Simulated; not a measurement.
## Varying the input for ZnNi

The reference input for the program (plane-wave DFT with PAW):

```yaml
crystal:
  lattice:
    - [2.7541809127, 0.0, 0.0]
    - [0.0, 2.7541809127, 0.0]
    - [0.0, 0.0, 3.214]
  atoms:
    - { symbol: Zn, position: [0.5, 0.5, 0.5] }
    - { symbol: Ni, position: [0.0, 0.0, 0.0] }
basis:
  ecutwfc: 420
kpoints:
  mp_grid: { grid: [6, 6, 4] }
hamiltonian:
  xc: pbe
scf:
  occupations: { method: gaussian, width: 0.1 }
output:
  forces: true
  stress: true
  eigenvalues: true
```

Command:

```bash
dft run input.yaml --threads 1 --pin off --max-ram 1331MiB --backend cpu --events-out ev --progress --plain --runs-dir out
```

The run converges in 6 SCF iterations on 30 irreducible k-points: pressure -1.54 GPa, no gap.

Settings here are deliberately varied, not converged. Each trial's input is given as a difference from the reference's; energies are extrapolated to zero smearing where there is one, and pressure is positive in compression. Charged cells sit in a uniform background, and their pressures hang on that convention.

Problem. Trial 1:

```diff
-basis:
-  ecutwfc: 420
+basis: {}
 scf:
+  mixing: { algorithm: anderson, ndim: 1, beta: 0.02, preconditioner: none }
+  initial_density: { chi_scale: 0, normalization: atom }
+  max_iter: 51
 output:
+  populations: true
+accuracy: medium
```

What does the program give?

Solution. The run stops unconverged after 51 SCF iterations:

```text
Error: did not converge after 51 iterations: dr2 = 1.75e-2 (threshold 1.00e-7), under the density mixer `anderson`; raise `scf.max_iter`, which need not help a stalled SCF, or adjust the mixing (`scf.mixing`) or, under a smearing, its width (`scf.occupations.width`, in either direction: another width is another result) …
```

Next try, with these keys changed back:

```diff
 scf:
-  mixing: { algorithm: anderson, ndim: 1, beta: 0.02, preconditioner: none }
-  initial_density: { chi_scale: 0, normalization: atom }
```

The run converges in 6 SCF iterations on 30 irreducible k-points: the reference's energy to 0.01 meV per atom, pressure -1.54 GPa, no gap.

Problem. Trial 2 (one atom moved):

```diff
 crystal:
   atoms:
-    - { symbol: Zn, position: [0.5, 0.5, 0.5] }
+    - { symbol: Zn, position: [0.5, 0.6815421775, 0.5] }
 basis:
-  ecutwfc: 420
+  ecutwfc: 250
 kpoints:
-  mp_grid: { grid: [6, 6, 4] }
+  mp_grid: { grid: [2, 2, 2], shift: [0.67, 0.58, 0.85] }
 hamiltonian:
-  xc: pbe
+  xc: pw92
 scf:
-  occupations: { method: gaussian, width: 0.1 }
+  occupations: { method: fixed }
+  n_extra_bands: 2
+  eigensolver: { real_solve: false }
+  max_iter: 69
```

What happens?

Solution. The run converges in 8 SCF iterations on 8 irreducible k-points: pressure -0.34 GPa (unreliable at so low a cutoff), largest force 1.363 eV/Å (unreliable too), no gap. It warns that bands overlap at the filling; that the cutoff lies under the recommended one, 420 eV for these potentials; that the bands looked metallic on the way; that the mesh lowers the symmetry.

Problem. Trial 3 (origin moved):

```diff
 crystal:
   atoms:
-    - { symbol: Zn, position: [0.5, 0.5, 0.5] }
-    - { symbol: Ni, position: [0.0, 0.0, 0.0] }
+    - { symbol: Zn, position: [1.079, 0.876, 0.877] }
+    - { symbol: Ni, position: [0.579, 0.376, 0.377] }
 basis:
-  ecutwfc: 420
+  ecutwfc: "46 Ry"
+  ecutrho_ratio: 12
 kpoints:
-  mp_grid: { grid: [6, 6, 4] }
+  mp_grid: { grid: [2, 2, 1], shift: [0.5, 0.5, 0] }
 hamiltonian:
+  hubbard:
+    sites: [{ species: Ni, l: d, u: 4.8, j: 0.46 }]
+    projectors: atomic
+  dispersion: none
 scf:
-  occupations: { method: gaussian, width: 0.1 }
+  occupations: { method: methfessel_paxton, width: 0.0094 }
```

What happens?

Solution. The run converges in 11 SCF iterations on 1 irreducible k-point: pressure -14.63 GPa, gap on the sampled k-points 4.98 eV (the reference is a metal, so it comes from the sampling or the changed settings). Under a U the state reached may not be the lowest.

Problem. Trial 4:

```diff
 scf:
+  convergence: { dr2_threshold: tight }
+  max_iter: 70
```

What does the program give?

Solution. The program refuses the input:

```text
Error: YAML parse error: error: line 17 column 33: expected `<number> [<unit>]`, got `tight`
```

Problem. Trial 5 (origin moved):

```diff
 crystal:
   atoms:
-    - { symbol: Zn, position: [0.5, 0.5, 0.5] }
-    - { symbol: Ni, position: [0.0, 0.0, 0.0] }
+    - { symbol: Zn, position: [0.758, 1.416, 0.517] }
+    - { symbol: Ni, position: [0.258, 0.916, 0.017] }
+total_charge: -2
 basis:
-  ecutwfc: 420
+  ecutrho_ratio: 4
 kpoints:
-  mp_grid: { grid: [6, 6, 4] }
+  mp_grid: { kspacing: 0.79 }
 scf:
-  occupations: { method: gaussian, width: 0.1 }
+  occupations: { method: fermi_dirac, width: "300 K" }
+  convergence: { dr2_threshold: "1e-8 eV" }
```

What does the program give?

Solution. The run converges in 11 SCF iterations on 6 irreducible k-points: pressure -16.92 GPa (with the neutralising background of the charged cell), gap on the sampled k-points 0.43 eV (the reference is a metal, so it comes from the sampling or the changed settings). It warns that the SCF threshold is loose for the stress.

Problem. Trial 6:

```diff
 kpoints:
-  mp_grid: { grid: [6, 6, 4] }
+  mp_grid: { grid: [2, 2, 5] }
 hamiltonian:
+  hubbard: { sites: [{ species: Zn, l: d, u_eff: 2.2 }], projectors: atomic }
 output:
+  dos: { method: smearing }
```

How does this run end?

Solution. The run converges in 11 SCF iterations on 9 irreducible k-points: pressure 2.43 GPa, no gap. It warns that the count of filled bands differs between k-points.

Timing: 7 of the runs behind this (inputs of 2 atoms; 1 unconverged or failed) lasted 1.2 to 5.5 s of wall time each (median 1.8 s), on one thread (processor not recorded). Among them: PBE single point (3 runs), 1.4 to 2.3 s each; PBE+U single point (2 runs), 1.6 to 2.4 s each. This isn't a like-for-like benchmark. The program was a development build.
